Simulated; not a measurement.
La4LuFe5Ge15: frames of a relaxation, 4 La, 1 Lu on the 5 sites of La, cell and atoms relaxed

Level of theory: PBEsol, no spin polarisation, scalar-relativistic; plane waves to 420 eV (PAW set soft_2), k-mesh 4×4×4.

Positions in Å and forces in eV/Å; free energies count from the last frame, each frame in a plane-wave basis chosen at its own cell.

```
25
Lattice="-6.413 -2.138 -4.922 2.138 -6.413 4.922 -2.138 6.413 4.922" Properties=species:S:1:pos:R:3:forces:R:3 pbc="T T T" step=1 dE=0.188eV
La   -2.131   -2.115    4.916    0.014   -0.198   -0.006
Lu   -2.114    2.123    4.920   -0.121    0.104   -0.107
La   -0.011    0.013    9.820    0.000   -0.317    0.199
La   -4.279   -0.028   -0.006    0.014    0.221    0.115
La   -4.260   -4.301   -0.005   -0.151    0.207   -0.011
Fe   -2.151   -2.129    1.607    0.330   -0.399   -0.034
Fe   -2.126    2.137    1.632    0.062   -0.217    0.164
Fe    0.001   -0.003    6.535   -0.135    0.211    0.133
Fe   -2.123   -6.411    1.623   -0.153    0.169    0.098
Fe   -6.437    2.108    1.594    0.373    0.445    0.431
Ge   -2.152   -2.159   -0.653    0.410   -0.207    0.293
Ge    0.004   -4.306    4.326   -0.125    0.181   -0.212
Ge   -0.013    0.027    4.312   -0.143    0.039   -0.162
Ge   -4.298   -0.005    4.337    0.433    0.242   -0.341
Ge   -6.407    2.144   -0.617   -0.262   -0.267   -0.158
Ge   -4.284   -2.153    2.538    0.078    0.061   -0.157
Ge   -4.236    2.122    2.521   -0.476    0.003    0.031
Ge   -2.149   -0.003    7.424    0.269    0.255   -0.015
Ge   -6.414    0.002   -2.392    0.007   -0.046    0.055
Ge    0.030   -2.143    2.553   -0.511   -0.135   -0.335
Ge   -2.170   -4.277    2.512    0.345    0.136   -0.062
Ge   -2.143   -0.021    2.518    0.050    0.332    0.103
Ge   -0.001   -2.147    7.407    0.008    0.020    0.274
Ge   -4.255   -2.112   -2.389   -0.124   -0.582   -0.226
Ge   -6.405    0.009    2.505   -0.192   -0.257   -0.068
```

```
25
Lattice="-6.415 -2.140 -4.926 2.138 -6.414 4.924 -2.138 6.416 4.927" Properties=species:S:1:pos:R:3:forces:R:3 pbc="T T T" step=5 dE=0.000eV
La   -2.143   -2.154    4.926   -0.002    0.000    0.001
Lu   -2.137    2.136    4.888    0.000   -0.002    0.001
La    0.006    0.009    9.853    0.000   -0.001   -0.006
La   -4.264   -0.010    0.001    0.000   -0.003   -0.002
La   -4.288   -4.275    0.000    0.000   -0.005    0.003
Fe   -2.134   -2.158    1.614    0.003    0.004   -0.002
Fe   -2.137    2.134    1.653    0.000   -0.001   -0.007
Fe   -0.004    0.011    6.541    0.003    0.006    0.000
Fe   -2.123   -6.415    1.614   -0.001    0.002    0.002
Fe   -6.429    2.129    1.615   -0.001    0.004    0.000
Ge   -2.099   -2.185   -0.621    0.002   -0.001    0.005
Ge    0.001   -4.280    4.329   -0.001   -0.002   -0.002
Ge   -0.039    0.040    4.306    0.003    0.000   -0.001
Ge   -4.232    0.036    4.306   -0.002   -0.001   -0.001
Ge   -6.456    2.094   -0.620   -0.004   -0.002    0.003
Ge   -4.276   -2.142    2.520   -0.001   -0.004   -0.001
Ge   -4.277    2.122    2.533    0.001   -0.005    0.000
Ge   -2.133    0.044    7.426   -0.001   -0.006   -0.001
Ge   -6.413    0.006   -2.393   -0.001    0.004    0.001
Ge   -0.003   -2.188    2.500   -0.002   -0.006    0.000
Ge   -2.093   -4.285    2.499    0.002    0.003    0.000
Ge   -2.125   -0.006    2.533    0.001    0.004    0.001
Ge   -0.012   -2.140    7.458    0.000    0.002    0.004
Ge   -4.277   -2.144   -2.406    0.003    0.005    0.001
Ge   -6.460   -0.001    2.500   -0.002    0.004    0.001
```

Caveats: a metal with Cr, Mn, Fe, Co or Ni was run without spin, and may be magnetic.

The PBEsol cell relaxation behind this (25 atoms in its input) took 8.5 min of wall time on 8 threads of Arm Neoverse V2, with a peak memory of 5.6 GiB. Launch command: `dft run input.yaml --threads 8 --pin off --max-ram 14336MiB --backend cpu --events-out ev --progress --plain --runs-dir out`. The host was shared, so the time is rough. The program was a development build.
